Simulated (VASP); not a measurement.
## PtSeS: single point with PBE

The system is PtSeS.

```xyz
3
Lattice="3.6278 0.0000 0.0000 -1.8139 3.1417 0.0000 0.0000 0.0000 6.4278" Properties=species:S:1:pos:R:3 pbc="T T T"
Pt    0.0000    2.0945    0.0449
Se    0.0000    0.0000    5.1160
S     1.8139    1.0472    1.2669
```

The cell comes from a database or a generator and needn't be the stable form of this composition.

```json
{
 "Program": "VASP 6.6.1",
 "Task": "single point",
 "Functional": "PBE",
 "Potentials or basis": "VASP PAW PBE potentials, release 64 (Pt, Se, S)",
 "Cutoff": "520 eV",
 "k mesh": "9 × 9 × 4",
 "Occupations": "gaussian, width 0.02 eV",
 "Spin": "no spin polarisation",
 "Dipole correction": "no",
 "Further INCAR settings": "ALGO = Fast; EDIFF = 1e-07; NBANDS = 18"
}
```

- Pressure: 0.8 GPa
- Largest force: 0.033 eV/Å
- Band gap on the k mesh: 1.21 eV, indirect (least direct gap 1.28 eV)

Forces on the atoms (eV/Å):
```
Pt   0.000  0.000  0.029
Se   0.000  0.000  0.004
S    0.000  0.000 -0.033
```

Stress tensor (GPa, compression positive):
```
 1.33  0.00  0.00
 0.00  1.33  0.00
 0.00  0.00 -0.13
```

Levels at points of the mesh, in eV from the valence-band top:
| k point | band 8 | band 9 | band 10 | band 11 | band 12 | band 13 | band 14 | band 15 |
| --- | --- | --- | --- | --- | --- | --- | --- | --- |
| (0.00, 0.00, 0.00) | -1.48 | -0.32 | -0.27 | -0.27 | 2.85 | 2.85 | 4.78 | 5.62 |
| (0.00, 0.00, 0.50) | -1.47 | -1.02 | -0.30 | -0.30 | 2.92 | 2.92 | 5.60 | 6.47 |

Run time: 39 s on 1 thread of Intel(R) Xeon(R) Platinum 8488C (Sapphire Rapids), on a shared host, peak memory 0.22 GiB.

Caveat: spin-orbit coupling is left out, which moves the levels of the heavy elements; an odd mesh through Γ misses points on the zone boundary, where band edges often lie; this functional lacks dispersion, which binds the layers, so the pressure and a relaxed spacing across them are unreliable. PBE gaps usually lie below the measured ones, often by a third to a half.
